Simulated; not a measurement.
Run this with the DFT code, driven from Python and show what comes out.

The script, `cleave.py`:
```python
"""Pulling the layers of ZrN apart."""

import warnings

import dft as az
import numpy as np

vectors0 = np.array([
    [3.18725, 0.0, 0.0],
    [-1.59362, 2.76024, 0.0],
    [0.0, 0.0, 5.49017],
])
sites = [
    ("Zr", [1 / 3, 2 / 3, 0.25]),
    ("Zr", [2 / 3, 1 / 3, 0.75]),
    ("N", [0.0, 0.0, 0.0]),
    ("N", [0.0, 0.0, 0.5]),
]


def build(cell):
    crystal = az.Crystal(lattice=az.Lattice.of(cell))
    for symbol, position in sites:
        crystal = crystal.atom(symbol, position)
    return crystal

warnings.simplefilter("ignore", az.DeckWarning)

block = build(vectors0).supercell(1, 1, 1).resolved()
cell0 = np.array(block.lattice.vectors)
xyz = np.array([site.position for site in block.sites]) @ cell0
normal = np.cross(cell0[0], cell0[1])
area = np.linalg.norm(normal)
normal *= np.sign(normal @ cell0[2]) / area
# the atoms stay where they are; only the third vector changes
energies = []
for amount in [0, 1.0, 2.0, 3.0, 5.0]:
    cell = cell0.copy()
    cell[2] += amount * normal
    moved = az.Crystal(lattice=az.Lattice.of(cell))
    for site, fraction in zip(block.sites, xyz @ np.linalg.inv(cell)):
        moved = moved.atom(site.symbol, fraction)
    calculation = (
        moved.calculation()
        .occupations("cold", width=0.1)
        .functional("PBEsol")
        .kpoints(6, 6, 3)
    )
    energies.append(calculation.run().report["free_energy_ev"])
    print(f"gap {amount:4.2f} A: {(energies[-1] - energies[0]) / area * 16.02177:8.4f} J/m^2")
```

```console
$ python cleave.py
gap 0.00 A:   0.0000 J/m^2
gap 1.00 A:   5.0825 J/m^2
gap 2.00 A:   9.0602 J/m^2
gap 3.00 A:  10.3209 J/m^2
gap 5.00 A:  10.6551 J/m^2
```

No spin polarisation was allowed. The structure comes from a database of computed cells and needn't be a stable or known phase. Levels are Kohn-Sham eigenvalues on this mesh, without spin-orbit coupling. The atoms are held rigidly, so these energies lie above those of relaxed faces or faults. Hardware and time: 10 s on 1 thread of Arm Neoverse V2 (shared host), peak memory 0.38 GiB.

(Lines on the test bed's own set-up are left out of the output.)
